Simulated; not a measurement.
## How stiff is this cell of GePd?

Cell: an entry of the Crystallography Open Database (COD) whose atoms were relaxed with PBE, the cell held.

```yaml
crystal:
  lattice:
    - [5.78200, 0.00000, 0.00000]
    - [0.00000, 3.48100, 0.00000]
    - [0.00000, 0.00000, 6.25900]
  atoms:
    - { symbol: Ge, position: [0.81708, 0.75000, 0.57542] }
    - { symbol: Ge, position: [0.18292, 0.25000, 0.42458] }
    - { symbol: Ge, position: [0.68292, 0.25000, 0.07542] }
    - { symbol: Ge, position: [0.31708, 0.75000, 0.92458] }
    - { symbol: Pd, position: [0.99349, 0.75000, 0.18856] }
    - { symbol: Pd, position: [0.00651, 0.25000, 0.81144] }
    - { symbol: Pd, position: [0.50651, 0.25000, 0.68856] }
    - { symbol: Pd, position: [0.49349, 0.75000, 0.31144] }
```

Atom numbers follow the list; atoms alike are taken as one site, whose name carries the number of the first.

The numbers come from a DFT calculation (PBE, plane waves and PAW, scalar-relativistic, 420 eV cutoff, Γ-centred 8×13×8 k-points, Fermi–Dirac smearing 0.05 eV).

The cell is stretched along z (the third Cartesian axis of the run's cell), x and y held, and the ions relax again each time. Tension counts as positive.

| strain along z (%) | stress along z (GPa) | stress along x (GPa) |
| --- | --- | --- |
| -3 | -14.5 | -10.9 |
| -2 | -11.9 | -9.6 |
| -1 | -9.5 | -8.3 |
| 0 | -7.2 | -7.2 |
| +1 | -5.0 | -6.1 |
| +2 | -3.0 | -5.0 |
| +3 | ? | ? |

Task: Estimate the row at +3 % from the others.

Result: stress along z (GPa): -1.2; stress along x (GPa): -4.0. Worked: parabolas through the other 6 rows give -1.1 and -4.0 GPa at +3 %. Their slopes at zero strain are 223 GPa (the stiffness along z) and 114 GPa (the coupling of z to x). They hold at this cell, where the calculated pressure is 7.2 GPa, and with no gap in the run.

All values belong to this cell and structure model.

Run times: 7 timed runs behind this (inputs of 8 atoms) took 2 to 5 min of wall time each (median 3.1 min), on one thread of Intel Xeon Platinum 8488C (Sapphire Rapids). Launch command: `dft run input.yaml --threads 1 --pin off --max-ram 3072MiB --backend cpu --events-out ev --progress --plain --runs-dir out`. The hosts were shared, so the times are rough. The program was a development build.
